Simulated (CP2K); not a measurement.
CsBr:

```
Cs Br
1.0
     5.17749    0.00000    0.00000
     2.58874    4.48383    0.00000
     2.58874    1.49461    4.22740
Cs Br
1 1
Cartesian
  0.0000 0.0000 0.0000
  5.1775 2.9892 2.1137
```

The cell comes from a database or a generator and needn't be the stable form of this composition.

Base run:

```yaml
Program: CP2K 2026.2
Functional: PBE
Potentials_or_basis: GTH_POTENTIALS Cs GTH-PBE-q9, Br GTH-PBE-q7; DZVP-MOLOPT-SR-GTH basis
Density_cutoff: 6123 eV
k_mesh: 6 × 6 × 6
Occupations: fermi-dirac, width 0.05 eV
Spin: no spin polarisation
```

Its results: band gap on the k mesh 4.44 eV, direct; pressure 0.4 GPa.

Question: The run is repeated on the same cell with these changes: potentials or basis from GTH_POTENTIALS Cs GTH-PBE-q9, Br GTH-PBE-q7; DZVP-MOLOPT-SR-GTH basis to POTENTIAL_UZH Cs GTH-SCAN-q9, Br GTH-SCAN-q7; DZVP-MOLOPT-SR-GTH basis; potentials from Cs GTH-PBE-q9 of GTH_POTENTIALS, Br GTH-PBE-q7 of GTH_POTENTIALS to Cs GTH-SCAN-q9 of POTENTIAL_UZH, Br GTH-SCAN-q7 of POTENTIAL_UZH. What comes out?

Answer: Band gap on the k mesh 4.51 eV, direct; pressure 0.4 GPa.

Caveats: spin-orbit coupling is left out, which moves the levels of the heavy elements; the basis of atomic orbitals isn't converged, which shifts pressures, moduli and gaps; the potentials were made for another functional, which shifts forces and pressure (some runs).

Timing: of two timed runs behind this (PBE single point; inputs of 2 atoms), the shorter took 26 s of wall time and the longer 27 s, on one thread of Arm Neoverse V1. Launch command: `OMP_NUM_THREADS=1 cp2k.psmp -i csbr_scf.inp -o csbr_scf.out`. The hosts were shared with other jobs.
